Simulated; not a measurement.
# A film clamped to a substrate in Li$_{2}$O

Computed with an electronic-structure code, DFT PBE, scalar-relativistic, plane waves, PAW. The runs took a 420 eV cutoff, a Γ-centred 8×8×8 mesh and Gaussian smearing (0.05 eV). No spin polarisation. Energies are free energies at this smearing, counted from the undisturbed cell; pressure is positive in compression.

Reference structure (relaxed at this level):

```xyz
3
Lattice="0.0000 2.3129 2.3129 2.3129 0.0000 2.3129 2.3129 2.3129 0.0000" Properties=species:S:1:pos:R:3 pbc="T T T"
Li    1.1564    1.1564    1.1564
Li    3.4693    3.4693    3.4693
O     0.0000    0.0000    0.0000
```

The cell (3 atoms, V0 = 24.74 Å³) is strained by p along both x and y and by q along z, fractional coordinates fixed. τp = (1/V0) ∂E/∂p = (σxx + σyy)(1 + p)(1 + q) and τq = (1/V0) ∂E/∂q = σzz(1 + p)², with tension positive.

| p | q | ΔE (meV/atom) | τp (GPa) | τq (GPa) |
| --- | --- | --- | --- | --- |
| 0.000 | 0.000 | 0.00 | -0.04 | -0.02 |
| -0.015 | 0.000 | 2.68 | -6.95 | -0.61 |
| 0.015 | 0.000 | 2.47 | 6.29 | 0.46 |
| 0.000 | -0.015 | 1.21 | -0.64 | -3.12 |
| 0.000 | 0.015 | 1.16 | 0.44 | 2.96 |

**Question.** Get the second derivatives of the energy density.

**Answer.** Central differences give A = ∂τp/∂p = 441 GPa (C11 + C22 + 2 C12), C = ∂τq/∂q = 203 GPa (C33) and the cross term B = ∂τq/∂p = 36 GPa (C13 + C23); ∂τp/∂q = 36 GPa must equal B, and any difference shows higher-order terms. The ions are clamped. In a cubic crystal C11 = C = 203, C12 = B/2 = 17.9 GPa and A should be 2(C11 + C12) = 441 GPa; the bulk modulus is (C11 + 2 C12)/3 = 80 GPa.

**Question.** A film of this crystal grows with z along the normal on a substrate that imposes p. How does its thickness respond, and what does the misfit cost?

**Answer.** Count p and q from the stress-free cell. A free surface needs τq = 0, so q = −(B/C) p = -0.18 p. The energy density left is (A − B²/C) p²/2 = M p², with the biaxial modulus M = 218 GPa; a misfit of 1 % costs 1.12 meV/atom, against 1.14 meV/atom if the thickness were held.

At p = 0.030 the energies along q are 12.8 (q = -0.030), 10.0 (q = -0.015), 9.6 (q = 0.000), 11.3 (q = 0.015), 15.2 (q = 0.030) meV/atom.

**Question.** Does the linear rule hold at this misfit?

**Answer.** A parabola through the lowest point and its neighbours has its minimum at q = -0.004, 9.5 meV/atom. With the stress left in the starting cell, τp0 and τq0, linear elasticity gives q = −(τq0 + Bp)/C = -0.005 and E = V0(τp0 p + τq0 q + Ap²/2 + Bpq + Cq²/2)/N = 10.0 meV/atom. The two agree within a tenth in energy.

Cost: 25 of the runs behind this (PBE single point; inputs of 3 atoms) needed 0.72 to 1.4 s of wall time each (median 1.1 s), on one thread (processor not recorded). The program was a development build.
